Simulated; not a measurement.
## Al₂Ru: equilibrium cell

Method: plane-wave DFT with PAW (420 eV, 500 eV for r²SCAN). Each run relaxes cell and atoms to zero pressure from this start:

```
Al Ru
1.0
    -1.56042    1.56042    4.22181
     1.56042   -1.56042    4.22181
     1.56042    1.56042   -4.22181
Al Ru
2 1
Cartesian
  0.0000 0.0000 5.5660
  0.0000 0.0000 2.8776
  0.0000 0.0000 0.0000
```

The Γ-centred k-mesh is 18×18×18. The occupation rule is Gaussian smearing, 0.1 eV and the spin treatment is unpolarised.

Lengths are those of the conventional cell, space group I4/mmm.

**Question.** Order by relaxed volume, smallest first.
A. r2SCAN
B. PBEsol
C. PBE
D. LDA

**Answer.** D (13.37 Å³/atom), B (13.68 Å³/atom), A (13.72 Å³/atom), C (14.01 Å³/atom).

| functional | a (Å) | c (Å) | volume (Å³/atom) | gap on mesh (eV) |
| --- | --- | --- | --- | --- |
| LDA | 3.099 | 8.352 | 13.37 | metal |
| PBEsol | 3.121 | 8.423 | 13.68 | metal |
| PBE | 3.150 | 8.474 | 14.01 | metal |
| r2SCAN | 3.122 | 8.445 | 13.72 | metal |

Cost: 4 runs of about 5.1 core-minutes in all, on Arm Neoverse V2 (shared hosts).